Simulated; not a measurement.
## BN with Al replacing B — gradients around a point defect

Defect: Al replacing B, neutral cell, 54 atoms; a supercell of BN (zinc blende type, F-43m) built from a COD entry, with the ions relaxed around the defect (PBE).

```
CELL_PARAMETERS angstrom
0.00000 5.42250 5.42250
5.42250 0.00000 5.42250
5.42250 5.42250 0.00000
ATOMIC_POSITIONS crystal
Al 0.00000 0.00000 0.00000
B 0.00148 0.00148 0.33562
B 0.00148 0.00148 0.66143
B 0.00148 0.33562 0.00148
B 0.99979 0.33340 0.33340
B 0.00148 0.33562 0.66143
B 0.00148 0.66143 0.00148
B 0.00148 0.66143 0.33562
B 0.00016 0.66661 0.66661
B 0.33562 0.00148 0.00148
B 0.33340 0.99979 0.33340
B 0.33562 0.00148 0.66143
B 0.33340 0.33340 0.99979
B 0.33340 0.33340 0.33340
B 0.33338 0.33338 0.66662
B 0.33562 0.66143 0.00148
B 0.33338 0.66662 0.33338
B 0.33338 0.66662 0.66662
B 0.66143 0.00148 0.00148
B 0.66143 0.00148 0.33562
B 0.66661 0.00016 0.66661
B 0.66143 0.33562 0.00148
B 0.66662 0.33338 0.33338
B 0.66662 0.33338 0.66662
B 0.66661 0.66661 0.00016
B 0.66662 0.66662 0.33338
B 0.66661 0.66661 0.66661
N 0.09253 0.09253 0.09253
N 0.08309 0.08309 0.41691
N 0.09253 0.09253 0.72240
N 0.08309 0.41691 0.08309
N 0.08309 0.41691 0.41691
N 0.08370 0.41647 0.74991
N 0.09253 0.72240 0.09253
N 0.08370 0.74991 0.41647
N 0.08370 0.74991 0.74991
N 0.41691 0.08309 0.08309
N 0.41691 0.08309 0.41691
N 0.41647 0.08370 0.74991
N 0.41691 0.41691 0.08309
N 0.41667 0.41667 0.41667
N 0.41667 0.41667 0.74998
N 0.41647 0.74991 0.08370
N 0.41667 0.74998 0.41667
N 0.41647 0.74991 0.74991
N 0.72240 0.09253 0.09253
N 0.74991 0.08370 0.41647
N 0.74991 0.08370 0.74991
N 0.74991 0.41647 0.08370
N 0.74998 0.41667 0.41667
N 0.74991 0.41647 0.74991
N 0.74991 0.74991 0.08370
N 0.74991 0.74991 0.41647
N 0.75000 0.75000 0.75000
```

Sites (sets of like atoms) are named by element and the number of their first atom in this list.

The defect sits at fractional position (0.0000, 0.0000, 0.0000).

The numbers come from a DFT calculation (PBE, plane waves and PAW (field gradients read without the response of the frozen cores, which leaves them typically 4 to 6 % off), scalar-relativistic, 420 eV cutoff, Γ-centred 4×4×4 k-points, Fermi–Dirac smearing 0.01 eV).

C_Q = eQV_zz/h, which is 24.18 MHz for Q = 1 b and V_zz = 10²¹ V/m²; η = (V_xx − V_yy)/V_zz.

Moments used: Q(27Al) = 146.6 mb; Q(14N) = 20.44 mb; Q(11B) = 40.59 mb.

**Question.** List the sites by distance from the defect with their parameters.

**Answer.** The run is not spin-polarised.

```json
{"site": "Al", "atoms alike": "1", "distance (Å)": "0.00", "V_zz (10²¹ V/m²)": "0.00", "η": "–", "C_Q (MHz)": "0"}
{"site": "N28", "atoms alike": "4", "distance (Å)": "1.74", "V_zz (10²¹ V/m²)": "-4.93", "η": "0.00", "C_Q (MHz)": "-2.44"}
{"site": "B2", "atoms alike": "12", "distance (Å)": "2.59", "V_zz (10²¹ V/m²)": "0.25", "η": "0.54", "C_Q (MHz)": "0.249"}
{"site": "N33", "atoms alike": "12", "distance (Å)": "3.00", "V_zz (10²¹ V/m²)": "0.20", "η": "0.84", "C_Q (MHz)": "0.097"}
{"site": "B15", "atoms alike": "6", "distance (Å)": "3.62", "V_zz (10²¹ V/m²)": "-0.025", "η": "0.26", "C_Q (MHz)": "-0.025"}
{"site": "N29", "atoms alike": "6", "distance (Å)": "3.94", "V_zz (10²¹ V/m²)": "-1.18", "η": "0.06", "C_Q (MHz)": "-0.581"}
{"site": "B9", "atoms alike": "4", "distance (Å)": "4.43", "V_zz (10²¹ V/m²)": "-0.009", "η": "0.00", "C_Q (MHz)": "-0.008"}
{"site": "B5", "atoms alike": "4", "distance (Å)": "4.43", "V_zz (10²¹ V/m²)": "-0.015", "η": "0.00", "C_Q (MHz)": "-0.015"}
{"site": "N54", "atoms alike": "1", "distance (Å)": "4.70", "V_zz (10²¹ V/m²)": "0.00", "η": "–", "C_Q (MHz)": "0"}
{"site": "N41", "atoms alike": "4", "distance (Å)": "4.70", "V_zz (10²¹ V/m²)": "0.060", "η": "0.00", "C_Q (MHz)": "0.029"}
```

In the pure host every site is cubic and has no gradient, so all of these come from the defect and its images; values under about 0.05 can also be noise of the relaxation.

The impurity has 4 N at 1.74 Å.

The defect repeats with the cell of 54 atoms, so it feels its images. N29, B9, B5, N54 and N41 lie about as near to a second image as to the first, so V_zz and η there (zeros too) aren't those beside a lone defect. The relaxation keeps the site symmetry -43m of the start, so the impurity can't leave its site; a start off the site could end lower. The cell keeps the host's lattice, and with the defect in it the PBE pressure is 13 GPa.

Timing: the run behind this (54 atoms in its input) took 28 s of wall time on 4 threads of AMD EPYC 9R14 (Zen 4), with a peak memory of 1.6 GiB. The command was `dft run input.yaml --threads 4 --pin off --max-ram 8192MiB --backend cpu --events-out ev --progress --plain --runs-dir out`. The machine was shared, and the program was a development build.
